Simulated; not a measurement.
**HgF: a scan of SCF settings**

System: HgF, the coordinates of a database entry, unrelaxed (space group I4/mmm); the cell holds 4 atoms. Forces or pressure are large there, so the entry is far from the computed equilibrium and may be faulty or of a sample under other conditions. Source: COD entry 9008977; it may be a high-temperature, high-pressure or metastable form.

```xyz
4
Lattice="-1.8300 1.8300 5.4500 1.8300 -1.8300 5.4500 1.8300 1.8300 -5.4500" Properties=species:S:1:pos:R:3 pbc="T T T"
Hg    0.0000    0.0000    1.2099
Hg    0.0000    0.0000    9.6901
F     0.0000    0.0000    3.5207
F     0.0000    0.0000    7.3793
```

Site labels below count the atoms in this order, from 1.

All numbers below come from an electronic-structure code, DFT, PBE, PAW, plane waves, scalar-relativistic.

```yaml
Plane-wave_cutoff: 420 eV
k-point_mesh: 7×7×9 (Γ-centred)
Occupations: Fermi–Dirac smearing, 0.02 eV
Valence_electrons: 54
Spin: off
```

The starting density is a sum of atomic densities corrected by a trained network, so it is already close to self-consistency.

Gaps of semilocal functionals run low against measured ones.

The mesh has less symmetry than the lattice, which lowers the symmetry of the run.

Command:
```sh
dft run input.yaml --threads 2 --pin off --max-ram 5120MiB --backend cpu --events-out ev --progress --plain --runs-dir out
```

Machine: 2 threads of Arm Neoverse V2, with other jobs on the host.

Each row changes the named settings. The search for lower states is off throughout, and rows that name a mixer don't switch to direct minimisation unless they say so. “A, then B” is a new run with the settings A changed by B. Counts include iterations that the program adds to test a close or to solve more bands, and some failed runs stop two short of their limit.

| settings | iteration limit | outcome | wall time (s) | result against the default run |
| --- | --- | --- | --- | --- |
| default SCF settings | default | converged in 7 iterations | 8.5 | reference |
| Broyden, β 3.0, history 8 | 70 | input refused | 0.02 | invalid value for `scf.mixing.beta`: must be finite and in (0, 1]; got 3 |
| Broyden, β 3.0, history 8, then β lowered to 0.75 | 70 | converged in 7 iterations | 5 | the same free energy |
| Anderson, β 0.8, backtracking line search | 70 | converged in 6 iterations | 5.5 | the same free energy |
| linear mixing, β 0.9, no preconditioner | 70 | cut off at the time limit after 42 iterations | 260 | cycles |
| Broyden, β 0.1, history 8, no preconditioner | 70 | converged in 10 iterations | 6.6 | the same free energy |
| direct minimisation | 150 | converged in 6 iterations | 23 | the same free energy |
| tetrahedron occupations | 70 | converged in 7 iterations | 5.5 | free energy unchanged, zero-width estimate unchanged |
| one k-point (Gamma), no switch to direct minimisation | 70 | converged in 8 iterations | 0.37 | free energy shifted by -975 meV/atom, forces change by up to 1.906 eV/Å, pressure -9.9 GPa against 4.0 |
| Fermi–Dirac width 0.01 eV, no switch to direct minimisation | 70 | converged in 7 iterations | 5.1 | free energy unchanged, zero-width estimate unchanged |
| misspelt key scf.maxiter | default | input refused | 0.02 | YAML parse error: error: line 21 column 3: unknown field `maxiter`, expected one of max_iter, algorithm, n_extra_bands, self_checks, convergence, lower_state_search, omitted_lower_state_checks, lower_solution_reach, mixing, [...] |

With the default settings (MSR1 mixing, preconditioner Resta) the run converges, with a gap of 1.50 eV on the k-mesh. At the default threshold and band count the same state takes 6 iterations at best (“Anderson, β 0.8, backtracking line search”) and 10 at worst (“Broyden, β 0.1, history 8, no preconditioner”). 3 of 11 runs gave no result.
